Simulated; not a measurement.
Crystal: BAsO4.

```
CELL_PARAMETERS angstrom
-2.22900 2.22900 3.39800
2.22900 -2.22900 3.39800
2.22900 2.22900 -3.39800
ATOMIC_POSITIONS crystal
As 0.00000 0.00000 0.00000
O 0.02000 0.60000 0.90000
O 0.88000 0.98000 0.58000
O 0.70000 0.12000 0.10000
O 0.40000 0.30000 0.42000
B 0.75000 0.25000 0.50000
```

- Program: an electronic-structure code
- Task: single point
- Functional: PBE
- Potentials or basis: built-in PAW
- Cutoff: 420 eV (not typed: the program's choice for these potentials)
- k mesh: 8 × 8 × 8
- Occupations: fermi-dirac, width 0.05 eV
- Spin: no spin polarisation

On this cell: pressure 10.0 GPa; largest force 1.911 eV/Å; band gap on the k mesh 5.22 eV, indirect (least direct gap 5.65 eV).

The same run follows on a disturbed copy (atoms moved at random, drawn with an rms of 0.05 Å):

```xyz
6
Lattice="-2.2290 2.2290 3.3980 2.2290 -2.2290 3.3980 2.2290 2.2290 -3.3980" Properties=species:S:1:pos:R:3 pbc="T T T"
As    0.0021   -0.0558   -0.0326
O     3.3417    0.6628   -0.9349
O     1.4464    1.1096    4.3216
O    -1.1021    1.5184    2.4467
O     0.7828    1.1905    0.9755
B     0.0356    2.2050    1.7338
```

**Question.** What changes?

**Answer.** The energy moves by +106.3 meV/atom; pressure 11.7 GPa; largest force 5.161 eV/Å; band gap on the k mesh 5.05 eV, indirect (least direct gap 5.53 eV).

Forces in eV/Å, atoms in the order of the input:
```
As   1.026  2.751  4.020
O   -3.930  2.212 -1.982
O    0.208 -3.279  2.114
O    4.375 -1.461 -2.314
O   -1.206 -0.217 -0.950
B   -0.473 -0.007 -0.888
```

Stress tensor (GPa, compression positive):
```
13.63 -6.40 -5.15
-6.40  7.73 -4.55
-5.15 -4.55 13.67
```

Caveats: forces of over 1 eV/Å show positions far from the minimum, so gaps and moduli don't describe the material at rest (some runs).

A k mesh can miss the band edges.

Of two timed runs behind this (PBE single point; inputs of 6 atoms), the shorter took 5.2 s of wall time and the longer 18 s, on 2 threads of Arm Neoverse V2. Launch command: `dft run input.yaml --threads 2 --pin off --max-ram 5120MiB --backend cpu --events-out ev --progress --plain --runs-dir out`. The hosts were shared with other jobs. The program was a development build.
